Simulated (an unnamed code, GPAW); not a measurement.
This is a calculation of MnRh for the unnamed code. Atoms were shifted at random by some hundredths of an Å from the given cell, which wasn't relaxed again for these runs.

File input.yaml:

```yaml
crystal:
  lattice:
    - [3.044, 0.0, 0.0]
    - [0.0, 3.044, 0.0]
    - [0.0, 0.0, 3.044]
  atoms:
    - { symbol: Rh, position: [0.517245, 0.489064, 0.511209], spin: 0.6 }
    - { symbol: Mn, position: [-0.004381, -0.015615, 0.010421], spin: 4.0 }
kpoints:
  mp_grid: { grid: [9, 9, 9] }
scf:
  occupations: { method: fermi_dirac, width: 0.05 }
hamiltonian:
  xc: pbesol
  pseudopotentials: { kind: all_electron, lapw: { basis_error: 0.001 } }
magnetization:
  spin_polarized: true
output:
  forces: true
  stress: true
  eigenvalues: true
  populations: true
```

Potentials or basis: all-electron LAPW, scalar-relativistic.

Launch:

```bash
$ dft run input.yaml --threads 2 --pin off --max-ram 6144MiB --backend cpu --events-out ev --progress --plain --runs-dir out
```

Q: What does the same run look like in GPAW 26.7.0 (ASE script)? Potentials or basis there: PAW data sets generated for this functional, cutoff 600 eV.

A: As run (cutoffs and basis follow the program's own potentials, and thresholds, step limits or extra output files can differ):

File run.py:

```python
from ase import Atoms
from ase.dft.bandgap import bandgap
from ase.io import write
from ase.units import GPa
from gpaw import GPAW, PW, setup_paths

setup_paths.insert(0, '.')

atoms = Atoms(['Rh', 'Mn'],
              cell=[[3.044, 0.0, 0.0],
                    [0.0, 3.044, 0.0],
                    [0.0, 0.0, 3.044]],
              scaled_positions=[[0.517245, 0.489064, 0.511209],
                                [-0.004381, -0.015615, 0.010421]],
              pbc=True)
atoms.set_initial_magnetic_moments([0.6, 4.0])

calc = GPAW(mode=PW(600),
            xc='PBEsol',
            kpts={'size': (9, 9, 9), 'gamma': True},
            occupations={'name': 'fermi-dirac', 'width': 0.05},
            nbands=28,
            convergence={'density': 1e-05, 'energy': 1e-05},
            maxiter=150,
            txt='gpaw.txt')
atoms.calc = calc
energy = atoms.get_potential_energy()
forces = atoms.get_forces()
stress = atoms.get_stress()
calc.write('gs.gpw')
write('result.traj', atoms)
print(f'Energy: {energy:.6f} eV')
print('Forces (eV/A):')
print(forces.round(4))
print('Stress (GPa):', (stress / GPa).round(3))
print('Moments:', calc.get_magnetic_moments().round(3))
print('Fermi level:', round(calc.get_fermi_level(), 4), 'eV')
print(f'Gap: {bandgap(calc)[0]:.4f} eV, direct: {bandgap(calc, direct=True)[0]:.4f} eV')
```

Potentials or basis: PAW data sets generated in the run's folder for this functional, pw.

Launch:

```console
$ gpaw-setup -f PBEsol Mn Rh
$ OMP_NUM_THREADS=1 python run.py
```

Both were run:

|  | unnamed code | GPAW |
| --- | --- | --- |
| Pressure | -9.9 GPa | -8.3 GPa |
| Largest force | 0.369 eV/Å | 0.383 eV/Å |
| Net moment | 4.08 μB per cell | 4.07 μB per cell |

Where the unnamed code's input types no cutoff or centring, it takes its own default and a Γ-centred mesh.

The magnetic state is the one that the start led to; the real crystal's order can differ.

Pressure is positive in compression.

Wall time with 2 atoms in the input: PBEsol single point in the unnamed code, 86 s on 2 threads of Intel Xeon 6975P-C (Granite Rapids). Time covers all that its run computed. The hosts were shared, and the unnamed code was a development build.
